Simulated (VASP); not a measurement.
# SnTe: 2 changes to a working input (energy and pressure at two fixed cells)

SnTe, R3m (no. 160), 2 atoms in the cell. MS1; PAW potentials Te, Sn_d (PBE set).

The cell is changed on purpose: last atom moved by 0.05 Å along a1+a2+a3.

This input works:

INCAR:
```
PREC     = Accurate       # precision mode
ENCUT    = 520            # plane-wave cutoff, eV
EDIFF    = 1E-7           # SCF threshold, eV
ISMEAR   = 0              # smearing method
SIGMA    = 0.02           # smearing width, eV
LREAL    = F              # projectors in reciprocal space
LASPH    = T              # aspherical terms in the spheres
GGA_COMPAT= F            
ALGO     = Normal         # electronic algorithm
NELM     = 150            # most SCF steps
ISIF     = 2              # what is computed and relaxed
LWAVE    = F              # write WAVECAR
LCHARG   = F              # write CHGCAR
METAGGA  = MS1            # meta-GGA
LMIXTAU  = T            
NBANDS   = 17             # bands
KPAR     = 4            
LMAXTAU  = 6             
```

KPOINTS:
```
Automatic mesh
0
Gamma
  6 6 6
  0 0 0
```

POSCAR.step1:
```
SnTe
1.0
    0.0000000000      3.1820485636      3.1820485636
    3.1820485636      0.0000000000      3.1820485636
    3.1820485636      3.1820485636      0.0000000000
Te Sn
1 1
Direct
    0.5000000000      0.5000000000      0.5000000000
    0.0045809100      0.0045809100      0.0045809100
```

POSCAR.step2:
```
SnTe
1.0
    0.0000000000      3.1508500000      3.1508500000
    3.1508500000      0.0000000000      3.1508500000
    3.1508500000      3.1508500000      0.0000000000
Te Sn
1 1
Direct
    0.5000000000      0.5000000000      0.5000000000
    0.0045809100      0.0045809100      0.0045809100
```

Commands (each step's output is kept before the next begins):
```
cat potpaw_PBE.64/Te/POTCAR potpaw_PBE.64/Sn_d/POTCAR > POTCAR
cp POSCAR.step1 POSCAR
mpirun -np 4 vasp_std > vasp.out
rm WAVECAR CHG
cp POSCAR.step2 POSCAR
mpirun -np 4 vasp_std > vasp.out
```

Change A:

```
- NELM = 150
+ NELM = 5
```

Change B:

```
(all steps)
- ENCUT = 520
+ ENCUT = 150
```

How does each of the changed runs end?

## Answer

- A: The electronic loop stops at its limit of 5 steps (NELM) without converging; the working input needs 26. Too few electronic steps.
- B: The run ends normally, but its results are wrong: pressure -105.58 in place of 0.35 GPa; energy difference 17.3 in place of 1.3 meV/atom; gap on the mesh 0.088 in place of 0.186 eV. Cutoff far too low.

NELM ends the electronic loop before EDIFF is reached. The energy and forces of such a run aren't to be used.

The working inputs serve as the yardstick here. Their own meshes and cutoffs needn't be converged.

Timing: 4 timed runs behind this (inputs of 2 atoms; 1 unconverged or failed) lasted 7.7 s to 45 min of wall time each, on 4 MPI ranks of Intel Xeon 6975P-C (Granite Rapids). Of these: MS1 relaxation, 45 min. The hosts were shared with other jobs, which can slow a run.
